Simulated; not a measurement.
## How fast does Li move in SiC?

Level of theory: DFT PBE, scalar-relativistic, plane waves, PAW. Settings: 420 eV cutoff, 2×2×2 k-mesh, Gaussian smearing of 0.02 eV, no spin polarisation.

Host crystal, relaxed:

```yaml
crystal:
  lattice:
    - [3.09194, 0.00000, 0.00000]
    - [-1.54597, 2.67770, 0.00000]
    - [0.00000, 0.00000, 5.07429]
  atoms:
    - { symbol: Si, position: [0.33333, 0.66667, 0.49958] }
    - { symbol: Si, position: [0.66667, 0.33333, 0.99958] }
    - { symbol: C, position: [0.33333, 0.66667, 0.87542] }
    - { symbol: C, position: [0.66667, 0.33333, 0.37542] }
```

In a supercell of 32 host sites with charge +1, interstitial Li hops to an equivalent place, moving 2.54 Å. Climbing-image nudged elastic band at fixed cell; the order of the saddle wasn't checked, and the small cell leaves errors of about a tenth of an eV.

```csv
image,path (Å),E − E(0) (eV)
0,0.00,0.000
1,0.65,0.981
2,1.31,2.044
3,1.94,0.955
4,2.57,0.000
```

Problem. What are the barriers forward and back, and what attempt frequency does the shape suggest?

Solution. Forward 2.04 eV, back 2.04 eV, the ends being level. For a sinusoidal profile E_b sin²(πx/l), with the Li atom alone moving, ν = (1/l)√(E_b/2m) = 1.5×10¹³ s⁻¹, within an order of magnitude of the customary 10¹³ s⁻¹; a true prefactor needs the vibrations at the minimum and at the saddle.

Problem. With ν = 10¹³ s⁻¹, give the forward jump rate along this one path, the wait 1/k for that jump, the diffusivity D ≈ l²k and the distance √(Dt) covered in an hour at 300, 600 and 1000 K, taking the host as solid throughout.

Solution. k = ν exp(−E_b/k_BT):
| T (K) | k (1/s) | wait (s) | D (cm²/s) | √(Dt) in 1 h (nm) |
| --- | --- | --- | --- | --- |
| 300 | 4.6×10⁻²² | 2.2×10²¹ | 3.0×10⁻³⁷ | 3.3×10⁻¹⁰ |
| 600 | 6.8×10⁻⁵ | 1.5×10⁴ | 4.4×10⁻²⁰ | 0.13 |
| 1000 | 501 | 2.0×10⁻³ | 3.2×10⁻¹³ | 341 |

D = l²k holds for six equivalent jumps in three dimensions (z l²k/6) and is a scale otherwise. Long-range transport needs a connected net of such jumps, and traps slow it. D is that of an interstitial already there. An error of 0.1 eV in the barrier changes k by a factor of 48 at 300 K and 3.2 at 1000 K.

Cost: 1 run of about 3.7 core-minutes, on Arm Neoverse V2 (shared hosts).